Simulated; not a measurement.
A film clamped to a substrate in ZrO₂

These are results of an electronic-structure code, DFT PBE, scalar-relativistic, plane waves, PAW, not measurements. Cutoff 420 eV, Γ-centred 8×8×8 k-points, Gaussian smearing of 0.05 eV. No spin polarisation. Energies are free energies at this smearing, counted from the undisturbed cell; pressure is positive in compression.

The starting cell (relaxed at this level; this fluorite-type form isn't the usual structure):

```
CELL_PARAMETERS angstrom
0.00000 2.55790 2.55790
2.55790 0.00000 2.55790
2.55790 2.55790 0.00000
ATOMIC_POSITIONS crystal
Zr 0.00000 0.00000 0.00000
O 0.25000 0.25000 0.25000
O 0.75000 0.75000 0.75000
```

The cell (3 atoms, V0 = 33.47 Å³) is strained by p along both x and y and by q along z, fractional coordinates fixed. τp = (1/V0) ∂E/∂p = (σxx + σyy)(1 + p)(1 + q) and τq = (1/V0) ∂E/∂q = σzz(1 + p)², with tension positive.

```
     p q  ΔE (meV/atom)  τp (GPa)  τq (GPa)
 0.000   0.000           0.00     -0.02     -0.01
-0.015   0.000          10.03    -19.45     -3.06
 0.015   0.000           9.35     17.52      2.60
 0.000  -0.015           4.24     -2.99     -8.09
 0.000   0.015           4.03      2.66      7.56
```

Q: Get the second derivatives of the energy density.

A: Central differences give A = ∂τp/∂p = 1232 GPa (C11 + C22 + 2 C12), C = ∂τq/∂q = 522 GPa (C33) and the cross term B = ∂τq/∂p = 189 GPa (C13 + C23); ∂τp/∂q = 188 GPa must equal B, and any difference shows higher-order terms. The ions are clamped. In a cubic crystal C11 = C = 522, C12 = B/2 = 94 GPa and A should be 2(C11 + C12) = 1232 GPa; the bulk modulus is (C11 + 2 C12)/3 = 237 GPa.

Q: A film of this crystal grows with z along the normal on a substrate that imposes p. How does its thickness respond, and what does the misfit cost?

A: Count p and q from the stress-free cell. A free surface needs τq = 0, so q = −(B/C) p = -0.36 p. The energy density left is (A − B²/C) p²/2 = M p², with the biaxial modulus M = 582 GPa; a misfit of 1 % costs 4.05 meV/atom, against 4.29 meV/atom if the thickness were held.

At p = 0.030 the energies along q are 41.9 (q = -0.030), 34.9 (q = -0.015), 36.0 (q = 0.000), 44.7 (q = 0.015), 60.6 (q = 0.030) meV/atom.

Q: Does the linear rule hold at this misfit?

A: A parabola through the lowest point and its neighbours has its minimum at q = -0.010, 34.4 meV/atom. With the stress left in the starting cell, τp0 and τq0, linear elasticity gives q = −(τq0 + Bp)/C = -0.011 and E = V0(τp0 p + τq0 q + Ap²/2 + Bpq + Cq²/2)/N = 36.5 meV/atom. The two agree within a tenth in energy.

The film thins by only about a third of the in-plane strain, so freeing its surface recovers little of the misfit energy. This follows from C12 being far smaller than C11. Central Zr–O forces along the cube diagonals alone would make the two equal; the excess in C11 probably comes largely from repulsion between oxygen neighbours, which lie along the cube axes and resist axial strain directly. The linear estimate at the larger misfit is too high, 36.5 against 34.4 meV/atom, as expected when bonds soften in tension. Compression should err the other way, in line with the asymmetry at small strain.

Clamping the ions costs nothing for these strains within this cell, since symmetry still holds every atom in place. The three-atom cell does, however, exclude the alternating oxygen displacements that turn cubic zirconia tetragonal, so the moduli describe the constrained fluorite form and not whether a film would keep it under misfit.

Run times: 25 of the runs behind this (PBE single point; inputs of 3 atoms) needed 0.53 to 1.3 s of wall time each (median 0.86 s), on 2 threads of Arm Neoverse V2. Launch command: `dft run input.yaml --threads 2 --pin off --max-ram 5120MiB --backend cpu --events-out ev --progress --plain --runs-dir out`. The hosts were shared, so the times are rough. The program was a development build.
